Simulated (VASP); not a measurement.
## BaAs2Rh2: relaxation of cell and atoms with r2SCAN

The system is BaAs2Rh2.

```
CELL_PARAMETERS angstrom
-2.03061 2.03061 6.53015
2.03061 -2.03061 6.53015
2.03061 2.03061 -6.53015
ATOMIC_POSITIONS crystal
Ba 0.00000 0.00000 0.00000
Rh 0.25000 0.75000 0.50000
Rh 0.75000 0.25000 0.50000
As 0.64524 0.64524 0.00000
As 0.35476 0.35476 0.00000
```

The cell is a database's computed one.

```yaml
Program: VASP 6.6.1
Task: relaxation of cell and atoms
Functional: r2SCAN
Potentials_or_basis: VASP PAW PBE potentials, release 64 (Ba_sv, Rh_pv, As)
Cutoff: 600 eV
k_mesh: 7 × 7 × 7
Occupations: methfessel-paxton, width 0.1 eV
Spin: no spin polarisation
Further_INCAR_settings: ALGO = Normal; EDIFF = 1e-06; IBRION = 2; EDIFFG = -0.01; NSW = 40; ISIF = 3
```

| Item | Value |
| --- | --- |
| Relaxed volume | 21.52 Å³/atom |
| Relaxed cell | a = 7.136 Å, b = 7.136 Å, c = 7.136 Å, α = 146.96°, β = 146.96°, γ = 47.43° |
| Space group after relaxing (to 0.05 Å) | I4/mmm (No. 139) |
| Energy gained by relaxing | 0.0 meV/atom |
| Ionic steps | 4 |
| Pressure after relaxing | 0.0 GPa |
| Band gap on the k mesh | none (metal or under the smearing width) |

Forces on the atoms (eV/Å):
```
Ba   0.000  0.000  0.000
Rh   0.000  0.000  0.000
Rh   0.000  0.000  0.000
As   0.000  0.000  0.002
As   0.000  0.000 -0.002
```

Final structure:
```yaml
crystal:
  lattice:
    - [-2.02919, 2.02919, 6.53334]
    - [2.02919, -2.02919, 6.53334]
    - [2.02919, 2.02919, -6.53334]
  atoms:
    - { symbol: Ba, position: [0.00000, 0.00000, 0.00000] }
    - { symbol: Rh, position: [0.25000, 0.75000, 0.50000] }
    - { symbol: Rh, position: [0.75000, 0.25000, 0.50000] }
    - { symbol: As, position: [0.64515, 0.64515, 0.00000] }
    - { symbol: As, position: [0.35485, 0.35485, 0.00000] }
```

Levels at points of the mesh, in eV from the Fermi level:
```
           k point  band 22  band 23  band 24  band 25  band 26  band 27  band 28  band 29
(0.00, 0.00, 0.00)    -1.48    -0.97    -0.97    -0.17     0.30     2.01     2.28     2.28
```

Run time: 38 min on 1 thread of Intel(R) Xeon(R) 6975P-C (Granite Rapids), on a shared host, peak memory 0.69 GiB.

Caveat: the PAW data sets were made with another functional, which shifts forces and pressure a little. The run has no spin-orbit coupling, so splittings on Ba are missing.
